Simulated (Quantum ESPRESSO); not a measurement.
Runs of Quantum ESPRESSO 7.5 on MnAu. The structure is cubic, space group Pm-3m (No. 221). The conventional cell has a = 3.208 Å, b = 3.208 Å, c = 3.208 Å, α = 90.00°, β = 90.00°, γ = 90.00°. Au (site symmetry m-3m) has 8 Mn at 2.78 Å as nearest neighbours. Mn (site symmetry m-3m) is surrounded by 8 Au at 2.78 Å. The cell comes from a database or a generator and needn't be the stable form of this composition.

```tsv
level	U	gap on the mesh (eV)	pressure (GPa)	moment (μB)
PBEsol+U	Au d U = 2 eV, Mn d U = 2 eV	none	1.0	(a)
PBEsol+U	Au d U = 8 eV, Mn d U = 8 eV	none	15.9	4.86
PBEsol+U	Au d U = 6 eV, Mn d U = 6 eV	none	11.5	4.75
PBEsol+U	Au d U = 5 eV, Mn d U = 5 eV	none	9.3	4.72
PBEsol+U	Au d U = 4 eV, Mn d U = 4 eV	none	7.3	4.70
PBEsol+U	Au d U = 3 eV, Mn d U = 3 eV	none	4.2	(b)
PBEsol	-	none	-6.1	4.09
PBEsol+U	Au d U = 1 eV, Mn d U = 1 eV	none	-2.4	4.28
```

Alike in all rows: task single point; potentials or basis GBRV 1.5 PBEsol; spin collinear, ferromagnetic start; cell as given; k mesh 8 × 8 × 8; cutoff (eV) 612; smearing fermi-dirac 0.05 eV.

Q: Estimate the missing entries.

A: (a) 4.45; (b) 4.56.

Caveats: the U is typed as a test and isn't derived for this compound (some runs).

A k mesh can miss the band edges, and the runs leave out spin-orbit coupling on Au.

A gap of «none» marks a metal or a gap under the smearing width.

Wall-clock times with 2 atoms in the input: PBEsol single point, 14 s; PBEsol+U single point (7 runs), 10 to 15 s each. They ran on 2 MPI ranks of AMD EPYC 9R45 (Zen 5). The times give a sense of scale, and aren't a controlled comparison. The hosts were shared with other jobs, which can slow a run.
